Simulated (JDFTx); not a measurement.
TiRu under changes of volume

One of the cells (14.425 Å³/atom); the others are scaled copies at fixed shape and fractional positions:

```
Ru Ti
1.0
     3.06700    0.00000    0.00000
     0.00000    3.06700    0.00000
     0.00000    0.00000    3.06700
Ru Ti
1 1
Direct
  0.00000 0.00000 0.00000
  0.50000 0.50000 0.50000
```

| Property | Result |
| --- | --- |
| Program | JDFTx 1.7.0 (patched build) |
| Functional | PBEsol |
| Potentials or basis | PseudoDojo-SR-PBEsol-0.4.1-standard with smoothed tails |
| Cutoff | 1143 eV |
| Density cutoff | 9143 eV |
| k mesh | 9 × 9 × 9 |
| Occupations | fermi-dirac, width 0.05 eV |
| Spin | no spin polarisation |

```tsv
volume (Å³/atom)	energy over the lowest point (meV/atom)	pressure (GPa)
13.559	?	?
13.848	5.01	5.3
14.136	0.00	0.2
14.425	3.75	-4.4
14.713	15.34	-8.5
15.002	33.99	-12.2
15.290	58.93	-15.5
```

What does the run at 13.559 Å³/atom give?

Energy over the lowest point 19.77 meV/atom; pressure 11.0 GPa.

Worked out: A Birch-Murnaghan fit of order 3 (a polynomial in V^(-2/3)) to the other rows has its minimum at 14.15 Å³/atom with B0 = V·E''(V) = 237 GPa and B' = 4.3. It gives 19.81 meV/atom at 13.559 Å³/atom, against the run's 19.77, and -dE/dV = 11.1 GPa, against 11.0.

Energies are extrapolated to zero smearing.

Run times: 7 timed runs behind this (PBEsol equation of state; inputs of 2 atoms) took 74 to 86 s of wall time each (median 79 s), on one thread of Arm Neoverse V2. Launch command: `jdftx -c 1 -i TiRu.in -o TiRu.out`. The hosts were shared with other jobs.
